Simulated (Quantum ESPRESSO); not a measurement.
# Ag (Im-3m) in Quantum ESPRESSO: a series of runs

Runs on Ag. Level: LDA. Tasks: single point, equation of state.

Everything below comes from runs of Quantum ESPRESSO 7.5. Logs are shortened: lines on timing, memory, paths and dates and some standing lists are left out, and cuts for length are marked.

### 1 The crystal as given

Symmetry: Im-3m, No. 229, cubic system. Conventional cell: a = 3.311 Å, b = 3.311 Å, c = 3.311 Å, α = 90.00°, β = 90.00°, γ = 90.00°. Ag (site symmetry m-3m) has 8 Ag at 2.87 Å as nearest neighbours.

This isn't the form of Ag at room conditions, which is fcc.

### 2 Single point, LDA, 17.06 Å³/atom

Contents of pw.in:

```
&CONTROL
  calculation = 'scf'
  prefix = 'pwscf'
  outdir = './tmp'
  pseudo_dir = './pseudo'
  tstress = .true.
  disk_io = 'nowf'
/
&SYSTEM
  ibrav = 0
  nat = 1
  ntyp = 1
  ecutwfc = 56
  ecutrho = 448
  nbnd = 16
  occupations = 'smearing'
  smearing = 'fd'
  degauss = 0.00367493
/
&ELECTRONS
  conv_thr = 2d-10
  electron_maxstep = 120
  mixing_beta = 0.5
/
ATOMIC_SPECIES
Ag   107.8682 ag_lda_v1.4.uspp.F.UPF
CELL_PARAMETERS angstrom
  -1.6218556592    1.6218556592    1.6218556592
   1.6218556592   -1.6218556592    1.6218556592
   1.6218556592    1.6218556592   -1.6218556592
ATOMIC_POSITIONS crystal
Ag     0.0000000000    0.0000000000    0.0000000000
K_POINTS automatic
11 11 11 0 0 0
```

Potentials or basis: GBRV 1.5 LDA.

Launch:

```bash
OMP_NUM_THREADS=1 mpirun -n 2 pw.x -nk 2 -in pw.in > pw.out
```

pw.out:

```text
This program is part of the open-source Quantum ESPRESSO suite
     for quantum simulation of materials; please cite
[... 13 lines left out ...]
     --------------------
     sticks:   dense  smooth     PW     G-vecs:    dense   smooth      PW
     Sum         941     471    155                18533     6531    1205

     Using Slab Decomposition

     bravais-lattice index     =            0
     lattice parameter (alat)  =       5.3085  a.u.
     unit-cell volume          =     115.1578 (a.u.)^3
     number of atoms/cell      =            1
     number of atomic types    =            1
     number of electrons       =        19.00
     number of Kohn-Sham states=           16
     kinetic-energy cutoff     =      56.0000  Ry
     charge density cutoff     =     448.0000  Ry
     scf convergence threshold =      2.0E-10
     mixing beta               =       0.5000
     number of iterations used =            8  plain     mixing
     Exchange-correlation=  SLA  PZ   NOGX NOGC
                           (   1   1   0   0   0   0   0)

     celldm(1)=   5.308498  celldm(2)=   0.000000  celldm(3)=   0.000000
     celldm(4)=   0.000000  celldm(5)=   0.000000  celldm(6)=   0.000000

     crystal axes: (cart. coord. in units of alat)
               a(1) = (  -0.577350   0.577350   0.577350 )
               a(2) = (   0.577350  -0.577350   0.577350 )
               a(3) = (   0.577350   0.577350  -0.577350 )

     reciprocal axes: (cart. coord. in units 2 pi/alat)
               b(1) = ( -0.000000  0.866025  0.866025 )
               b(2) = (  0.866025 -0.000000  0.866025 )
               b(3) = (  0.866025  0.866025  0.000000 )

     PseudoPot. # 1 for Ag read from file:
     ag_lda_v1.4.uspp.F.UPF
     Pseudo is Ultrasoft + core correction, Zval = 19.0
     Generated by new atomic code, or converted to UPF format
     Using radial grid of  887 points,  6 beta functions with:
                l(1) =   0
                l(2) =   0
                l(3) =   1
                l(4) =   1
                l(5) =   2
                l(6) =   2
     Q(r) pseudized with  6 coefficients,  rinner =    1.300   1.300   1.300
                                                       1.300   1.300

     atomic species   valence    mass     pseudopotential
     Ag               19.00   107.86820     Ag( 1.00)

     48 Sym. Ops., with inversion, found

   Cartesian axes

     site n.     atom                  positions (alat units)
         1        Ag     tau(   1) = (   0.0000000   0.0000000   0.0000000  )

     number of k points=    56  Fermi-Dirac smearing, width (Ry)=  0.0037
                       cart. coord. in units 2pi/alat
        k(    1) = (   0.0000000   0.0000000   0.0000000), wk =   0.0015026
        k(    2) = (   0.0787296   0.0787296   0.0000000), wk =   0.0180316
        k(    3) = (   0.1574592   0.1574592   0.0000000), wk =   0.0180316
        k(    4) = (   0.2361887   0.2361887   0.0000000), wk =   0.0180316
        k(    5) = (   0.3149183   0.3149183   0.0000000), wk =   0.0180316
        k(    6) = (   0.3936479   0.3936479   0.0000000), wk =   0.0180316
[... 48 lines left out ...]
        k(   55) = (  -0.7872958  -0.0787296  -0.0787296), wk =   0.0120210
        k(   56) = (  -0.0000000  -0.0000000   0.7872958), wk =   0.0090158

     Dense  grid:    18533 G-vectors     FFT dimensions: (  36,  36,  36)

     Smooth grid:     6531 G-vectors     FFT dimensions: (  25,  25,  25)

     Initial potential from superposition of free atoms

     starting charge      18.5000, renormalised to      19.0000
     Starting wfcs are   13 randomized atomic wfcs +    3 random wfcs

     Self-consistent Calculation

     iteration #  1     ecut=    56.00 Ry     beta= 0.50
     Davidson diagonalization with overlap
     ethr =  1.00E-02,  avg # of iterations =  4.7

     total energy              =    -295.25396826 Ry
     estimated scf accuracy    <       1.24155015 Ry

     iteration #  2     ecut=    56.00 Ry     beta= 0.50
     Davidson diagonalization with overlap
     ethr =  6.53E-03,  avg # of iterations =  2.0

     total energy              =    -295.66013300 Ry
     estimated scf accuracy    <       0.27121129 Ry

     iteration #  3     ecut=    56.00 Ry     beta= 0.50
     Davidson diagonalization with overlap
     ethr =  1.43E-03,  avg # of iterations =  2.0

     total energy              =    -295.70663619 Ry
     estimated scf accuracy    <       0.00157113 Ry

     iteration #  4     ecut=    56.00 Ry     beta= 0.50
     Davidson diagonalization with overlap
     ethr =  8.27E-06,  avg # of iterations =  2.8

     total energy              =    -295.70721769 Ry
     estimated scf accuracy    <       0.00025611 Ry

     iteration #  5     ecut=    56.00 Ry     beta= 0.50
     Davidson diagonalization with overlap
     ethr =  1.35E-06,  avg # of iterations =  2.2

     total energy              =    -295.70727073 Ry
     estimated scf accuracy    <       0.00000208 Ry

     iteration #  6     ecut=    56.00 Ry     beta= 0.50
     Davidson diagonalization with overlap
     ethr =  1.09E-08,  avg # of iterations =  2.0

     total energy              =    -295.70727112 Ry
     estimated scf accuracy    <       0.00000005 Ry

     iteration #  7     ecut=    56.00 Ry     beta= 0.50
     Davidson diagonalization with overlap
     ethr =  2.77E-10,  avg # of iterations =  2.0

     total energy              =    -295.70727114 Ry
     estimated scf accuracy    <          6.6E-09 Ry

     iteration #  8     ecut=    56.00 Ry     beta= 0.50
     Davidson diagonalization with overlap
     ethr =  3.46E-11,  avg # of iterations =  1.1

     total energy              =    -295.70727114 Ry
     estimated scf accuracy    <          2.4E-10 Ry

     iteration #  9     ecut=    56.00 Ry     beta= 0.50
     Davidson diagonalization with overlap
     ethr =  1.25E-12,  avg # of iterations =  2.0

     End of self-consistent calculation

          k = 0.0000 0.0000 0.0000 (   791 PWs)   bands (ev):

   -74.7964 -38.2510 -38.2510 -38.2510   9.0818  12.0826  12.0826  12.0826
    13.4493  13.4493  35.2676  35.2676  35.2676  41.0942  41.0943  41.3086

          k = 0.0787 0.0787 0.0000 (   817 PWs)   bands (ev):

   -74.7949 -38.2649 -38.2560 -38.2509   9.3531  12.0149  12.0934  12.2411
    13.3782  13.4542  34.4556  35.1131  35.4328  38.9836  39.0348  39.5202

          k = 0.1575 0.1575 0.0000 (   824 PWs)   bands (ev):

   -74.7908 -38.3015 -38.2694 -38.2506  10.0673  11.8374  12.1675  12.6876
    13.2603  13.4720  31.7018  34.0386  35.8480  36.9681  37.7920  38.8282

          k = 0.2362 0.2362 0.0000 (   814 PWs)   bands (ev):

   -74.7853 -38.3493 -38.2868 -38.2500  10.6777  11.6136  12.7695  13.2450
    13.3270  13.5043  28.0513  32.4556  34.5322  36.3277  37.6453  40.2956

          k = 0.3149 0.3149 0.0000 (   810 PWs)   bands (ev):

   -74.7803 -38.3929 -38.3027 -38.2495  10.6892  11.4159  13.3099  13.5430
    13.9851  14.4150  24.4756  31.1913  32.6026  36.7053  37.8551  42.6377

          k = 0.3936 0.3936 0.0000 (   814 PWs)   bands (ev):

   -74.7774 -38.4188 -38.3121 -38.2492  10.5728  11.3017  13.3768  13.5705
    14.4179  16.3697  21.6037  30.5143  31.5149  36.9025  38.0969  42.0518

          k = 0.1575 0.0787 0.0787 (   821 PWs)   bands (ev):

   -74.7921 -38.2904 -38.2612 -38.2543   9.8575  11.9488  12.0185  12.5935
    13.2656  13.4844  33.1518  33.7429  35.8063  36.5313  38.5191  39.7387

          k = 0.2362 0.1575 0.0787 (   820 PWs)   bands (ev):

   -74.7873 -38.3308 -38.2769 -38.2553  10.6145  11.7623  12.1032  13.1796
    13.2553  13.5637  30.0309  32.0464  34.3922  36.3185  39.2087  39.6839

          k = 0.3149 0.2362 0.0787 (   810 PWs)   bands (ev):

   -74.7821 -38.3736 -38.2961 -38.2551  10.8762  11.5447  12.8068  13.2379
    13.5880  14.3909  26.3430  30.7189  32.6274  36.7862  39.4558  40.5748

          k = 0.3936 0.3149 0.0787 (   816 PWs)   bands (ev):

   -74.7781 -38.4058 -38.3112 -38.2549  10.7508  11.3888  13.2663  13.4124
    13.9258  16.0768  22.9902  29.7685  31.4003  37.1188  39.4597  41.4509

          k = 0.4724 0.3936 0.0787 (   820 PWs)   bands (ev):

   -74.7766 -38.4178 -38.3168 -38.2548  10.6770  11.3330  13.3714  13.4098
    14.1840  17.4585  21.0791  29.4125  30.9633  37.2406  39.5223  41.4893

          k = 0.3149 0.1575 0.1575 (   821 PWs)   bands (ev):

   -74.7827 -38.3638 -38.2913 -38.2623  11.0921  11.7723  12.0484  13.1542
    13.5841  14.4811  28.3188  28.7690  32.8787  36.6798  39.7477  41.8475

          k = 0.3936 0.2362 0.1575 (   813 PWs)   bands (ev):

   -74.7785 -38.3898 -38.3124 -38.2649  11.0880  11.5901  12.5672  13.2536
    13.6932  16.1614  24.9472  27.4454  31.7887  37.1212  40.2467  42.6178

          k = 0.4724 0.3149 0.1575 (   814 PWs)   bands (ev):

   -74.7760 -38.4035 -38.3275 -38.2656  10.9820  11.4895  12.8674  13.3609
    13.8501  18.2181  21.9425  26.7606  31.1877  37.4780  40.4445  42.6349
[... 163 lines left out ...]
   -74.7696 -38.3900 -38.3682 -38.3029  11.4262  11.5492  12.1151  13.5755
    13.9962  20.4764  23.2812  23.4772  33.8598  34.0005  36.6856  40.7196

          k =-0.0000-0.0000 0.4724 (   819 PWs)   bands (ev):

   -74.7755 -38.3466 -38.3245 -38.3245  11.6127  11.7839  12.7217  12.7217
    13.2608  15.6725  29.1425  29.1425  30.5304  31.2679  42.8561  43.2685

          k =-0.0000-0.0787 0.5511 (   811 PWs)   bands (ev):

   -74.7710 -38.3752 -38.3413 -38.3278  11.3812  11.5417  12.7847  13.0367
    13.8004  17.3908  26.0690  27.6005  30.4766  32.0453  39.6659  42.9676

          k =-0.0000-0.1575 0.6298 (   812 PWs)   bands (ev):

   -74.7684 -38.3964 -38.3513 -38.3256  11.1402  11.4796  12.7384  13.1921
    14.2665  19.7371  22.8483  26.6910  30.3382  33.8551  36.9634  42.5384

          k = 0.0787-0.0787 0.6298 (   821 PWs)   bands (ev):

   -74.7676 -38.3861 -38.3612 -38.3339  11.1693  11.2903  12.8772  13.4814
    14.0628  19.4408  24.8477  25.1300  31.4846  31.7640  36.6310  42.8151

          k =-0.7873-0.1575-0.1575 (   813 PWs)   bands (ev):

   -74.7663 -38.3907 -38.3704 -38.3336  11.0791  11.2046  12.8583  13.6934
    14.1893  21.8188  22.2579  24.5692  31.5188  33.3108  34.4470  42.6416

          k =-0.0000-0.0000 0.6298 (   816 PWs)   bands (ev):

   -74.7669 -38.3714 -38.3585 -38.3585  11.0829  11.1867  13.4434  13.4434
    13.8293  19.0487  26.0010  26.0010  29.9224  30.7659  36.4458  44.2589

          k =-0.0000-0.0787 0.7086 (   814 PWs)   bands (ev):

   -74.7644 -38.3863 -38.3688 -38.3596  10.8868  10.9668  13.5574  13.7219
    14.2003  21.2298  23.8010  25.0470  30.2576  31.4501  33.6887  44.1266

          k =-0.7873-0.0787-0.0787 (   826 PWs)   bands (ev):

   -74.7632 -38.3823 -38.3823 -38.3626  10.8128  10.8128  13.6444  14.1365
    14.1365  23.3161  23.3490  23.3490  31.3120  31.3952  31.3952  44.2304

          k =-0.0000-0.0000 0.7873 (   832 PWs)   bands (ev):

   -74.7620 -38.3809 -38.3792 -38.3792  10.6804  10.7007  14.1162  14.1162
    14.1803  22.8523  24.0510  24.0510  29.8768  30.5810  31.3344  44.5603

     the Fermi energy is    16.9091 ev

!    total energy              =    -295.70727114 Ry
     estimated scf accuracy    <          3.5E-14 Ry
     smearing contrib. (-TS)   =      -0.00029424 Ry
     internal energy E=F+TS    =    -295.70697690 Ry

     The total energy is F=E-TS. E is the sum of the following terms:
     one-electron contribution =    -124.36347409 Ry
     hartree contribution      =      71.59133299 Ry
     xc contribution           =     -28.60824580 Ry
     ewald contribution        =    -214.32658999 Ry

     convergence has been achieved in   9 iterations

     Computing stress (Cartesian axis) and pressure

          total   stress  (Ry/bohr**3)                   (kbar)     P=      -67.71
  -0.00046029  -0.00000000  -0.00000000          -67.71       -0.00       -0.00
  -0.00000000  -0.00046029  -0.00000000           -0.00      -67.71       -0.00
  -0.00000000  -0.00000000  -0.00046029           -0.00       -0.00      -67.71

=------------------------------------------------------------------------------=
   JOB DONE.
=------------------------------------------------------------------------------=
```

Run time: 5.1 s. Hardware: 2 MPI ranks of AMD EPYC 7R43 (Zen 3), shared host; peak memory 0.16 GiB.

What came out:

```yaml
Free_energy: -4023.3024 eV
Pressure: -6.8 GPa
Band_gap_on_the_k_mesh: none (metal or under the smearing width)
```

### 3 Single point, LDA, 17.43 Å³/atom

pw.in, as its differences from that of step 2:

```diff
@@ -27,5 +27,5 @@
 CELL_PARAMETERS angstrom
-  -1.6218556592    1.6218556592    1.6218556592
-   1.6218556592   -1.6218556592    1.6218556592
-   1.6218556592    1.6218556592   -1.6218556592
+  -1.6332775543    1.6332775543    1.6332775543
+   1.6332775543   -1.6332775543    1.6332775543
+   1.6332775543    1.6332775543   -1.6332775543
 ATOMIC_POSITIONS crystal
```

Potentials or basis: GBRV 1.5 LDA.

Launch:

```bash
OMP_NUM_THREADS=1 mpirun -n 2 pw.x -nk 2 -in pw.in > pw.out
```

Run time: 5 s. Hardware: 2 MPI ranks of AMD EPYC 7R43 (Zen 3), shared host; peak memory 0.16 GiB.

It converged, with:

| Property | Result |
| --- | --- |
| Free energy | -4023.2860 eV |
| Pressure | -8.7 GPa |
| Band gap on the k mesh | none (metal or under the smearing width) |

### 4 Single point, LDA, 17.79 Å³/atom

pw.in, as its differences from that of step 3:

```diff
@@ -27,5 +27,5 @@
 CELL_PARAMETERS angstrom
-  -1.6332775543    1.6332775543    1.6332775543
-   1.6332775543   -1.6332775543    1.6332775543
-   1.6332775543    1.6332775543   -1.6332775543
+  -1.6445418934    1.6445418934    1.6445418934
+   1.6445418934   -1.6445418934    1.6445418934
+   1.6445418934    1.6445418934   -1.6445418934
 ATOMIC_POSITIONS crystal
```

Launch:

```bash
OMP_NUM_THREADS=1 mpirun -n 2 pw.x -nk 2 -in pw.in > pw.out
```

It took 5.6 s on 2 MPI ranks of AMD EPYC 7R43 (Zen 3), shared host; peak memory 0.16 GiB.

Results (log left out):

```
Free energy            : -4023.2655 eV
Pressure               : -10.4 GPa
Band gap on the k mesh : none (metal or under the smearing width)
```

### 5 Single point, LDA, 18.15 Å³/atom

pw.in, as its differences from that of step 4:

```diff
@@ -27,5 +27,5 @@
 CELL_PARAMETERS angstrom
-  -1.6445418934    1.6445418934    1.6445418934
-   1.6445418934   -1.6445418934    1.6445418934
-   1.6445418934    1.6445418934   -1.6445418934
+  -1.6556540000    1.6556540000    1.6556540000
+   1.6556540000   -1.6556540000    1.6556540000
+   1.6556540000    1.6556540000   -1.6556540000
 ATOMIC_POSITIONS crystal
```

Launch:

```bash
OMP_NUM_THREADS=1 mpirun -n 2 pw.x -nk 2 -in pw.in > pw.out
```

Run time: 5.3 s. Hardware: 2 MPI ranks of AMD EPYC 7R43 (Zen 3), shared host; peak memory 0.18 GiB.

It converged, with:

```
Free energy            : -4023.2415 eV
Pressure               : -11.8 GPa
Band gap on the k mesh : none (metal or under the smearing width)
```

### 6 Single point, LDA, 18.52 Å³/atom

pw.in, as its differences from that of step 5:

```diff
@@ -27,5 +27,5 @@
 CELL_PARAMETERS angstrom
-  -1.6556540000    1.6556540000    1.6556540000
-   1.6556540000   -1.6556540000    1.6556540000
-   1.6556540000    1.6556540000   -1.6556540000
+  -1.6666189156    1.6666189156    1.6666189156
+   1.6666189156   -1.6666189156    1.6666189156
+   1.6666189156    1.6666189156   -1.6666189156
 ATOMIC_POSITIONS crystal
```

Potentials or basis: GBRV 1.5 LDA.

Launch:

```bash
OMP_NUM_THREADS=1 mpirun -n 2 pw.x -nk 2 -in pw.in > pw.out
```

Wall time 5.6 s (2 MPI ranks of AMD EPYC 7R43 (Zen 3), shared host); peak memory 0.16 GiB.

It converged, with:

| Property | Result |
| --- | --- |
| Free energy | -4023.2145 eV |
| Pressure | -13.1 GPa |
| Band gap on the k mesh | none (metal or under the smearing width) |

### 7 Single point, LDA, 18.88 Å³/atom

pw.in, as its differences from that of step 6:

```diff
@@ -27,5 +27,5 @@
 CELL_PARAMETERS angstrom
-  -1.6666189156    1.6666189156    1.6666189156
-   1.6666189156   -1.6666189156    1.6666189156
-   1.6666189156    1.6666189156   -1.6666189156
+  -1.6774414196    1.6774414196    1.6774414196
+   1.6774414196   -1.6774414196    1.6774414196
+   1.6774414196    1.6774414196   -1.6774414196
 ATOMIC_POSITIONS crystal
```

Launch:

```bash
OMP_NUM_THREADS=1 mpirun -n 2 pw.x -nk 2 -in pw.in > pw.out
```

It took 7.4 s on 2 MPI ranks of AMD EPYC 7R43 (Zen 3), shared host; peak memory 0.16 GiB.

Results (log left out):

| Item | Value |
| --- | --- |
| Free energy | -4023.1848 eV |
| Pressure | -14.1 GPa |
| Band gap on the k mesh | none (metal or under the smearing width) |

### 8 Single point, LDA, 19.24 Å³/atom

pw.in, as its differences from that of step 7:

```diff
@@ -27,5 +27,5 @@
 CELL_PARAMETERS angstrom
-  -1.6774414196    1.6774414196    1.6774414196
-   1.6774414196   -1.6774414196    1.6774414196
-   1.6774414196    1.6774414196   -1.6774414196
+  -1.6881260479    1.6881260479    1.6881260479
+   1.6881260479   -1.6881260479    1.6881260479
+   1.6881260479    1.6881260479   -1.6881260479
 ATOMIC_POSITIONS crystal
```

Launch:

```bash
OMP_NUM_THREADS=1 mpirun -n 2 pw.x -nk 2 -in pw.in > pw.out
```

Wall time 7.6 s (2 MPI ranks of AMD EPYC 7R43 (Zen 3), shared host); peak memory 0.18 GiB.

Results (log left out):

| Item | Value |
| --- | --- |
| Free energy | -4023.1530 eV |
| Pressure | -15.0 GPa |
| Band gap on the k mesh | none (metal or under the smearing width) |

### 9 Equation of state, LDA

Potentials or basis: GBRV 1.5 LDA.

No new run: the results of the series are fitted here.

Results:

* Equilibrium volume: 16.18 Å³/atom (rough: see the caveat)
* Bulk modulus: 135 GPa (rough)

Energy against volume, from the lowest point:
| volume (Å³/atom) | energy (meV/atom) |
| --- | --- |
| 17.065 | 0.00 |
| 17.428 | 16.35 |
| 17.791 | 36.85 |
| 18.154 | 60.89 |
| 18.517 | 87.92 |
| 18.880 | 117.59 |
| 19.243 | 149.43 |

Caveat: the minimum lies near or beyond the end of the volumes run.
